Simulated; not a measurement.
# Cs₂O

Level of theory: DFT, PBE, scalar-relativistic, no spin polarisation; plane waves to 420 eV with PAW datasets, Γ-centred 10×10×10 mesh, 0.05 eV Gaussian smearing; PAW files: the program's generated set soft_2.

```xyz
3
Lattice="2.1256 1.2272 7.5309 -2.1256 1.2272 7.5309 0.0000 -2.4545 7.5309" Properties=species:S:1:pos:R:3 pbc="T T T"
Cs    0.0000    0.0000    6.0158
Cs    0.0000    0.0000   16.5770
O     0.0000    0.0000    0.0000
```

The chain of runs began from a cell as deposited in COD, expanded in volume. The relaxation kept the space group but changed the cell's proportions, one axis by 12 % at equal volume, so the results may not describe the measured structure. The database's entry of this formula in the relaxed cell's space group, R-3m, has axes of 4.256 × 4.256 × 18.990 Å and 33.10 Å³/atom (1963), the relaxed one 4.251 × 4.251 × 22.593 Å and 39.29.

Question: Which orbitals make up the states within about 0.6 eV of each band edge?

Answer: Valence edge: O 2p 93 %. Conduction edge: Cs 6s 72 %, O 2p 10 %, Cs 5s 9 %. Shares are among the projected shells; the gap is 0.54 eV.

Density of states (tetrahedra, averaged over 0.5 eV; states/eV per cell of 3 atoms; energy in eV from the Fermi level; projections on Löwdin-orthogonalised atomic orbitals, summed over sites):

| E | total | O 2p | Cs 6s | Cs 5p | Cs 5s | O 2s |
| --- | --- | --- | --- | --- | --- | --- |
| -1.10 | 0.8 | 0.7 | 0.1 | 0.0 | 0.0 | 0.0 |
| -0.60 | 10.1 | 8.7 | 0.4 | 0.2 | 0.0 | 0.0 |
| -0.10 | 1.1 | 1.0 | 0.0 | 0.0 | 0.0 | 0.0 |
| 0.40 | 0.1 | 0.0 | 0.1 | 0.0 | 0.0 | 0.0 |
| 0.90 | 0.6 | 0.1 | 0.4 | 0.0 | 0.0 | 0.0 |
| 1.40 | 1.0 | 0.1 | 0.7 | 0.1 | 0.0 | 0.0 |
| 1.90 | 1.5 | 0.1 | 0.8 | 0.1 | 0.0 | 0.0 |
| 2.40 | 1.0 | 0.0 | 0.4 | 0.0 | 0.0 | 0.0 |
| 2.90 | 3.1 | 0.1 | 0.6 | 0.0 | 0.0 | 0.0 |
| 3.40 | 3.6 | 0.1 | 0.5 | 0.0 | 0.0 | 0.0 |
| 3.90 | 2.3 | 0.1 | 0.3 | 0.0 | 0.0 | 0.0 |
| 4.40 | 2.5 | 0.1 | 0.4 | 0.0 | 0.0 | 0.0 |
| 4.90 | 3.0 | 0.1 | 0.2 | 0.0 | 0.0 | 0.0 |
| 5.40 | 3.5 | 0.1 | 0.1 | 0.0 | 0.0 | 0.0 |
| 5.90 | 3.9 | 0.1 | 0.2 | 0.0 | 0.0 | 0.0 |

Formal charges Cs⁺, O²⁻ balance and leave closed shells on every ion, so a band insulator is expected, and the gap is 0.54 eV.

Crossing the gap moves an electron from the anion's filled p shell to the metal's empty orbitals, as in polar semiconductors.

Kohn–Sham gaps of semilocal functionals lie under measured ones, often by a third or more. These numbers lack spin–orbit coupling.

Time and hardware: the PBE single point behind this (3 atoms in its input) took 43 s on 2 threads of Arm Neoverse V2, with a peak memory of 0.81 GiB. Command: `dft run input.yaml --threads 2 --pin off --max-ram 2662MiB --backend cpu --events-out ev --progress --plain --runs-dir out`. The host was shared with other jobs. The program was a development build.
